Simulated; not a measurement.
**ZrH: further runs on the relaxed cell**

One table from this session's results is given with a row withheld; the runs are named, their logs left out.

Computed with an electronic-structure code (DFT PBE, scalar-relativistic, plane waves, PAW, unless a step's input says otherwise).

1 further run of the same task is left out (set aside as unsound or not needed).

## Starting point

It takes space group P4_2/mmc (No. 131, tetragonal). Conventional cell: a = 3.231 Å, b = 3.231 Å, c = 5.019 Å, α = 90.00°, β = 90.00°, γ = 90.00°. Zr (site symmetry mmm) is surrounded by 4 H at 2.05 Å. H (site symmetry -4m2) is surrounded by 4 Zr at 2.05 Å.

Coordinates:

```cif
data_structure
_symmetry_space_group_name_H-M 'P4_2/mmc'
_symmetry_Int_Tables_number 131
_cell_length_a 3.2312
_cell_length_b 3.2312
_cell_length_c 5.0195
_cell_angle_alpha 90.000
_cell_angle_beta 90.000
_cell_angle_gamma 90.000
_cell_volume 52.41
loop_
_atom_site_label
_atom_site_type_symbol
_atom_site_symmetry_multiplicity
_atom_site_Wyckoff_symbol
_atom_site_fract_x
_atom_site_fract_y
_atom_site_fract_z
_atom_site_occupancy
Zr1 Zr 2 c 0.00000 0.50000 0.00000 1
H1 H 2 e 0.00000 0.00000 0.75000 1
```

It is the result of an earlier relaxation at this level (volume 13.10 Å³/atom; gap on the mesh: none (metal)).

The first run:

Input file input.yaml:

```yaml
crystal:
  lattice:
    - [3.2311678248, 0.0, 0.0]
    - [0.0, 3.2311678248, 0.0]
    - [0.0, 0.0, 5.0194876751]
  atoms:
    - { symbol: Zr, position: [0.0, 0.5, 0.0] }
    - { symbol: Zr, position: [0.5, 0.0, 0.5] }
    - { symbol: H, position: [0.0, 0.0, 0.75] }
    - { symbol: H, position: [0.0, 0.0, 0.25] }
basis:
  ecutwfc: 420
kpoints:
  mp_grid: { grid: [14, 14, 8] }
  band_path:
    path:
      - [[0.0, 0.0, 0.0], [0.0, 0.5, 0.0], [0.5, 0.5, 0.0], [0.0, 0.0, 0.0], [0.0, 0.0, 0.5], [0.0, 0.5, 0.5], [0.5, 0.5, 0.5], [0.0, 0.0, 0.5]]
      - [[0.0, 0.5, 0.0], [0.0, 0.5, 0.5]]
      - [[0.5, 0.5, 0.0], [0.5, 0.5, 0.5]]
    npoints: 14
hamiltonian:
  xc: pbe
scf:
  occupations: { method: gaussian, width: 0.1 }
  n_extra_bands: 10
output:
  forces: true
  stress: true
  eigenvalues: true
  populations: true
  dos: { projected: true, de: 0.02, nscf_kmesh: { grid: [21, 21, 12] } }
  bader: true
```

Command:

```bash
$ dft run input.yaml --threads 1 --pin off --max-ram 2560MiB --backend cpu --events-out ev --progress --plain --runs-dir out
```

Among the steps run: Static run: bands, density of states and charges; Back to the database's cell; Volume × 0.97; The cell scaled to 1.03 of its volume; Volume × 0.94; The cell scaled to 1.06 of its volume; Volume × 0.91; Point at V/V0 = 1.10; Volume × 0.88.

One table of the session follows, with a row left open; its other results are not shown here.

It belongs to the step «Energy against volume». 

| volume (Å³/atom) | energy above the lowest point (meV/atom) | pressure (GPa) |
| --- | --- | --- |
| 11.529 | 82.4 | 18.54 |
| 11.922 | 44.0 | 12.88 |
| 12.315 | 18.6 | 7.97 |
| 12.708 | 4.4 | 3.71 |
| 13.101 | 0.0 | 0.01 |
| 13.494 | ? | ? |
| 13.888 | 15.5 | -5.97 |
| 14.412 | 40.4 | -9.11 |

Q: Estimate the row for volume (Å³/atom) = 13.494 from the others.

Worked estimate for «energy above the lowest point (meV/atom)». A straight line through the neighbours (13.101, 0.0) and (13.888, 15.5) gives 0.0 + (15.5 − 0.0) × (13.494 − 13.101) / (13.888 − 13.101) = 7.7; a parabola fitted to 4 rows on both sides gives 4.2.

As computed: energy above the lowest point (meV/atom): 4.1; pressure (GPa): -3.19. In «energy above the lowest point (meV/atom)» the line misses by +3.6 and the parabola by +0.1.

Wall-clock times with 4 atoms in the input, where recorded: PBE fixed-volume relaxation (7 runs), 35 to 47 s each; PBE single point (2 runs), 11 to 78 s each; PBE cell relaxation, 51 s. They ran on one thread of Intel Xeon Platinum 8259CL (Skylake/Cascade Lake). Each time covers all that its run computed. The hosts were shared, so the times are rough. The program was a development build.
